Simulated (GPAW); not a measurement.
Set up this calculation in GPAW 26.7.0, as an ASE script.

```
Task                : equation of state
Functional          : r2SCAN
Potentials or basis : GPAW PAW data sets (gpaw-data 1.2.1)
Cutoff              : 600 eV
Basis               : pw
k mesh              : 8 × 8 × 4
Occupations         : fermi-dirac, width 0.05 eV
Spin                : no spin polarisation
Ranks               : 4
Maxiter             : 150
Eos scales          : [0.94, 0.96, 0.98, 1.0, 1.02, 1.04, 1.06]
```

The system is Zr.

```
Zr
1.0
     3.23200    0.00000    0.00000
    -1.61600    2.79899    0.00000
     0.00000    0.00000    5.14700
Zr
2
Direct
  0.66667 0.33333 0.75000
  0.33333 0.66667 0.25000
```

One way to write it, as run:

run.py

```python
from ase import Atoms
from ase.eos import EquationOfState
from ase.io import Trajectory
from ase.units import GPa
from ase.parallel import parprint
from gpaw import GPAW, PW

atoms = Atoms(['Zr', 'Zr'],
              cell=[[3.232, 0.0, 0.0],
                    [-1.616, 2.798994105, 0.0],
                    [0.0, 0.0, 5.147]],
              scaled_positions=[[0.6666666667, 0.3333333333, 0.75],
                                [0.3333333333, 0.6666666667, 0.25]],
              pbc=True)

traj = Trajectory('eos.traj', 'w')
volumes, energies = [], []
for x in [0.94, 0.96, 0.98, 1.0, 1.02, 1.04, 1.06]:
    a = atoms.copy()
    a.set_cell(atoms.cell * x**(1 / 3), scale_atoms=True)
    calc = GPAW(mode=PW(600),
                xc='MGGA_X_R2SCAN+MGGA_C_R2SCAN',
                kpts={'size': (8, 8, 4), 'gamma': True},
                occupations={'name': 'fermi-dirac', 'width': 0.05},
                nbands=24,
                convergence={'density': 1e-05, 'energy': 1e-05},
                maxiter=150,
                txt=f'eos-{x:.2f}.txt')
    a.calc = calc
    energies.append(a.get_potential_energy(force_consistent=True))
    volumes.append(a.get_volume())
    p = -a.get_stress()[:3].mean() / GPa
    calc.write(f'eos-{x:.2f}.gpw')
    traj.write(a)
    parprint(f'{x:.2f} {volumes[-1]:10.4f} A^3 {energies[-1]:14.6f} eV {p:9.3f} GPa', flush=True)

v0, e0, B = EquationOfState(volumes, energies, eos='birchmurnaghan').fit()
parprint(f'V0 = {v0:.4f} A^3, E0 = {e0:.6f} eV, B0 = {B / GPa:.2f} GPa')
```

Potentials or basis: GPAW PAW data sets (gpaw-data 1.2.1), pw.

Run with:

```bash
$ OMP_NUM_THREADS=1 mpirun -n 4 gpaw python run.py
```

It gave:

The equilibrium volume is 23.51 Å³/atom (rough: see the caveat) and the bulk modulus at fixed shape and positions is 98 GPa (rough).

Caveat: the cell was scaled at fixed shape and fractional positions, which overstates the stiffness of a crystal with free parameters, most of all of layers and chains; the PAW data sets were made with another functional, which shifts forces and pressure a little.

Run time: 120 s on 4 MPI ranks on Arm Neoverse V1, on a shared host, peak memory 0.59 GiB a rank.
